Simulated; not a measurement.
The system is Cu3N.

```
CELL_PARAMETERS angstrom
3.80700 0.00000 0.00000
0.00000 3.80700 0.00000
0.00000 0.00000 3.80700
ATOMIC_POSITIONS crystal
Cu 0.00000 0.00000 0.50000
Cu 0.00000 0.50000 0.00000
Cu 0.50000 0.00000 0.00000
N 0.00000 0.00000 0.00000
```

* Program: an electronic-structure code
* Task: relaxation of cell and atoms
* Functional: PBE
* Dispersion: D3(BJ)
* Potentials or basis: built-in PAW
* Cutoff: 420 eV (not typed: the program's choice for these potentials)
* k mesh: 7 × 7 × 7
* Occupations: fermi-dirac, width 0.05 eV
* Spin: no spin polarisation

At the start: volume 13.79 Å³/atom.

Q: Where does the relaxation end?

A: It ends after 5 steps and the volume is 13.52 Å³/atom (-2.0 %); space group Pm-3m (No. 221, to 0.05 Å).

The path:
```csv
step,energy change (eV),largest force (eV/Å),volume (Å³)
1,0.0000,0.0000,55.18
2,-0.0066,0.0000,54.70
3,-0.0104,0.0000,54.05
4,-0.0104,0.0000,54.08
5,-0.0088,0.0000,54.08
```

Final structure:
```cif
data_structure
_symmetry_space_group_name_H-M 'P 1'
_symmetry_Int_Tables_number 1
_cell_length_a 3.7815
_cell_length_b 3.7815
_cell_length_c 3.7815
_cell_angle_alpha 90.000
_cell_angle_beta 90.000
_cell_angle_gamma 90.000
_cell_volume 54.08
loop_
_atom_site_label
_atom_site_type_symbol
_atom_site_fract_x
_atom_site_fract_y
_atom_site_fract_z
_atom_site_occupancy
Cu1 Cu 0.00000 0.00000 0.50000 1
Cu2 Cu 0.00000 0.50000 0.00000 1
Cu3 Cu 0.50000 0.00000 0.00000 1
N1 N 0.00000 0.00000 0.00000 1
```

Caveat: the plane-wave basis is chosen anew once the cell has moved, so the energies of steps on either side of that aren't comparable.

Timing: the PBE+D3(BJ) cell relaxation behind this (4 atoms in its input) needed 13 s on 2 threads of Intel Xeon at 2.5 GHz (Skylake/Cascade Lake), with a peak memory of 0.37 GiB. Command: `dft run input.yaml --threads 2 --pin off --max-ram 5632MiB --backend cpu --events-out ev --progress --plain --runs-dir out`. The host was shared with other jobs. The program was a development build.
